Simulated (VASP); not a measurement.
The system is InSb.

```
In Sb
1.0
     2.91900    0.00000    0.00000
     0.00000    5.61800    0.00000
     0.00000    0.00000    3.06600
In Sb
1 1
Direct
  0.00000 0.00000 0.00000
  0.00000 0.50000 0.75000
```

Measurements of this composition are mostly on another form, of space group No. 216.

| Property | Result |
| --- | --- |
| Program | VASP 6.6.1 |
| Task | relaxation of cell and atoms |
| Functional | PBE |
| Potentials or basis | VASP PAW PBE potentials, release 64 (In_d, Sb) |
| Cutoff | 520 eV |
| k mesh | 15 × 8 × 14 |
| Occupations | gaussian, width 0.1 eV |
| Spin | no spin polarisation |

At the start: pressure 9.8 GPa; volume 25.14 Å³/atom.

How do energy, volume and symmetry change on relaxing?

Over 7 steps the energy falls by 118.8 meV/atom and the volume is 29.39 Å³/atom (+16.9 %); space group Pmm2 (No. 25, to 0.05 Å).

The path:
```tsv
step	energy change (eV)	largest force (eV/Å)	pressure (GPa)	volume (Å³)
1	0.0000	0.2153	9.75	50.28
2	-0.2088	0.0083	-2.14	62.24
3	-0.2316	0.0436	-0.04	58.77
4	-0.2316	0.0409	-0.19	58.95
5	-0.2360	0.0219	-0.09	58.82
6	-0.2372	0.0077	0.04	58.72
7	-0.2376	0.0027	0.02	58.77
```

Final structure:
```
In Sb
1.0
     3.05040    0.00000    0.00000
     0.00000    6.10547    0.00000
     0.00000    0.00000    3.15566
In Sb
1 1
Cartesian
  0.0000 0.0000 0.0123
  0.0000 3.0527 2.3545
```

Caveat: the volume moved by over 15 % at a fixed basis, so the end points are rough; the volume moved by +17 % from the deposited cell, more than functionals usually miss.

Timing: the PBE cell relaxation behind this (2 atoms in its input) took 5 min of wall time on one MPI rank of Intel Xeon Platinum 8488C (Sapphire Rapids). The command was `mpirun -np 1 vasp_std > vasp.out`. The host was shared with other jobs, which can slow a run.
